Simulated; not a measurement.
Calculated gradients around a point defect for ZnS with Sr replacing Zn

Defect: Sr replacing Zn, neutral cell, 48 atoms; a supercell of ZnS (space group P6_3mc) built from an entry of the Crystallography Open Database (COD), with the ions relaxed around the defect (PBE).

```cif
data_SrZn23S24
_symmetry_space_group_name_H-M 'P3m1'
_symmetry_Int_Tables_number 156
_cell_length_a 7.6240
_cell_length_b 7.6240
_cell_length_c 18.6900
_cell_angle_alpha 90.000
_cell_angle_beta 90.000
_cell_angle_gamma 120.000
loop_
_atom_site_label
_atom_site_type_symbol
_atom_site_symmetry_multiplicity
_atom_site_Wyckoff_symbol
_atom_site_fract_x
_atom_site_fract_y
_atom_site_fract_z
Zn1 Zn 3 d 0.8308 0.6616 0.9929
Zn3 Zn 1 b 0.3333 0.6667 0.9973
Zn5 Zn 3 d 0.8331 0.6662 0.4999
Zn7 Zn 1 b 0.3333 0.6667 0.5102
Sr Sr 1 a 0.0000 0.0000 0.1848
Zn10 Zn 3 d 0.9981 0.4990 0.1627
Zn13 Zn 3 d 0.1644 0.8356 0.6667
Zn16 Zn 1 c 0.6667 0.3333 0.6661
Zn17 Zn 3 d 0.1743 0.8257 0.3402
Zn20 Zn 1 c 0.6667 0.3333 0.3321
Zn21 Zn 1 a 0.0000 0.0000 0.8331
Zn22 Zn 3 d 0.0015 0.5008 0.8292
S25 S 3 d 0.8207 0.6414 0.1157
S27 S 1 b 0.3333 0.6667 0.1229
S29 S 3 d 0.8329 0.6659 0.6247
S31 S 1 b 0.3333 0.6667 0.6323
S33 S 1 a 0.0000 0.0000 0.3293
S34 S 3 d 0.0014 0.5007 0.2896
S37 S 3 d 0.1652 0.8348 0.7904
S40 S 1 c 0.6667 0.3333 0.7900
S41 S 3 d 0.1714 0.8286 0.4642
S44 S 1 c 0.6667 0.3333 0.4567
S45 S 1 a 0.0000 0.0000 0.9568
S46 S 3 d 0.0034 0.5017 0.9531
```

One atom of each set is listed.

Method: Kohn–Sham DFT, PBE, plane waves and PAW, scalar-relativistic, 420 eV cutoff, Γ-centred 3×3×1 k-points, Fermi–Dirac smearing 0.01 eV.

Conventions: |V_zz| ≥ |V_yy| ≥ |V_xx|, η = (V_xx − V_yy)/V_zz, C_Q = eQV_zz/h.

Moments used: Q(87Sr) = 305.0 mb; Q(33S) = -69.40 mb; Q(67Zn) = 122.0 mb.

The last gradient column comes from a run on the pure host: its own cell of 12 atoms at the same lattice, PBE, 8×8×2 k-points, ions relaxed with PBE. Small differences can come from the two k-meshes.

**Question.** List the sites by distance from the defect with their parameters.

**Answer.** The run is not spin-polarised.

```csv
site,atoms alike,distance (Å),to the next image (Å),V_zz (10²¹ V/m²),η,C_Q (MHz),V_zz (η) in the pure host
Sr,1,0.00,7.62,-7.46,0.00,-55.0,Zn 0.073 (0.00)
S25,3,2.70,5.84,-10.26,0.01,17.2,0.16 (0.00)
S33,1,2.70,8.09,-12.16,0.00,20.4,0.006 (0.00)
Zn17,3,3.71,6.44,-2.02,0.03,-5.97,0.051 (0.00)
Zn10,3,3.83,3.83,2.31,0.51,6.82,0.073 (0.00)
Zn1,3,4.22,6.82,0.57,0.12,1.69,-0.072 (0.00)
S45,1,4.26,8.73,-0.62,0.00,1.03,0.075 (0.00)
S34,3,4.29,4.29,1.12,0.37,-1.89,0.006 (0.00)
S27,1,4.55,4.55,0.19,0.00,-0.313,0.16 (0.00)
Zn20,1,5.19,5.19,-0.41,0.00,-1.21,0.051 (0.00)
Zn3,1,5.63,5.63,-0.055,0.00,-0.163,-0.072 (0.00)
S41,3,5.69,7.79,-1.23,0.00,2.07,0.075 (0.00)
S31,1,9.45,9.45,-0.93,0.00,1.56,0.16 (0.00)
Zn16,1,10.01,10.01,-0.26,0.00,-0.774,0.073 (0.00)
```

The nearest sites are listed, then the nearest (where missing) and the farthest of each element: 14 of 24 sites, with |V_zz| up to 1.22 on the others.

Against the pure host, among the host's own atoms, the gradient tensor moves most on S33 at 2.70 Å, by 12.17 along its most changed direction (V_zz from 0.006 to -12.16); on Zn16, the farthest listed (10.01 Å), it moves by 0.34. On S25, Zn1 and S41 the largest value lies along another axis than in the host, so the two V_zz can't be compared directly. On S45, Zn20, S31 and Zn16 the defect's part outweighs the host's, and V_zz turns sign along the same axis.

The impurity has 4 S at 2.70 Å.

The defect repeats with the cell of 48 atoms, so it feels its images. Zn10, S34, S27, Zn20, Zn3, S31 and Zn16 lie about as near to a second image as to the first, so V_zz and η there (zeros too) aren't those beside a lone defect. The relaxation keeps the site symmetry 3m of the start, so the impurity can move only along its axis; a start off the site could end lower. Without spin–orbit coupling (the program notes it for Sr) the gradients can shift by some per cent, and by up to a factor of two, as the program warns.

Run times: of two timed runs behind this (inputs of 12 to 48 atoms), the shorter took 1.7 min of wall time and the longer 12 min, on one thread of Arm Neoverse N1 or Arm Neoverse V2. Launch command: `dft run input.yaml --threads 1 --pin off --max-ram 3072MiB --backend cpu --events-out ev --progress --plain --runs-dir out`. The machines were shared with other jobs. The program was a development build.
